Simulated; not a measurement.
# What a change of settings does to a run on O

The geometry is COD entry 2106877, unchecked; take it as a test cell.

First run: DFT, r2SCAN, all-electron LAPW, scalar-relativistic.

Command: `dft run input.yaml --threads 1 --pin off --max-ram 2048MiB --backend cpu --events-out ev --progress --plain --runs-dir out` The run took 2.5 min on 1 thread of Arm Neoverse V1, with other jobs on the host, peak memory 1.3 GiB.

```yaml
crystal:
  lattice:
    - [0.0, 2.10755, 3.34485]
    - [1.47835, 0.0, 3.34485]
    - [1.47835, 2.10755, 0.0]
  atoms:
    - { symbol: O, position: [0.0871, 0.0871, 0.9129] }
    - { symbol: O, position: [0.9129, 0.9129, 0.0871] }
kpoints:
  mp_grid: { grid: [12, 12, 12] }
  band_path:
    path:
      - [0.0, 0.0, 0.0]
      - [0.5, 0.0, 0.5]
      - [1.0, 0.5, 0.5]
      - [0.5, 0.5, 0.0]
      - [0.0, 0.0, 0.0]
      - [0.0, 0.4218456627, 0.4218456627]
      - [1.0, 0.5781543373, 0.5781543373]
      - [1.0, 0.5, 0.5]
      - [0.5, 0.0, 0.5]
    npoints: 5
scf:
  occupations: { method: fermi_dirac, width: 0.01 }
hamiltonian:
  xc: r2scan
  pseudopotentials: { kind: all_electron, lapw: { basis_error: 0.00025 } }
output:
  forces: true
  stress: true
  eigenvalues: true
```

Result: converged; pressure 7.10 GPa; largest force 3.129 eV/Å; no gap on the k mesh; 6 SCF iterations.

Solid oxygen carries moments on its molecules; these runs leave spin out.

A second run of a changed input logged this at its end:

```
Error: YAML parse error: `scf.occupations.method` is required: fixed only where the cell keeps a band gap throughout the run, explicit beside scf.occupations.values (under evaluate: without them), else a smearing such as fermi_dirac (scf.occupations.width is optional; its entry in the input reference gives the default)
```

**Question.** What was wrong with the input?

**Answer.** No occupation method, by this change (others could give a like log):
```diff
@@ -22,5 +22,5 @@
     npoints: 5
 scf:
-  occupations: { method: fermi_dirac, width: 0.01 }
+  max_iter: 80
 hamiltonian:
   xc: r2scan
```
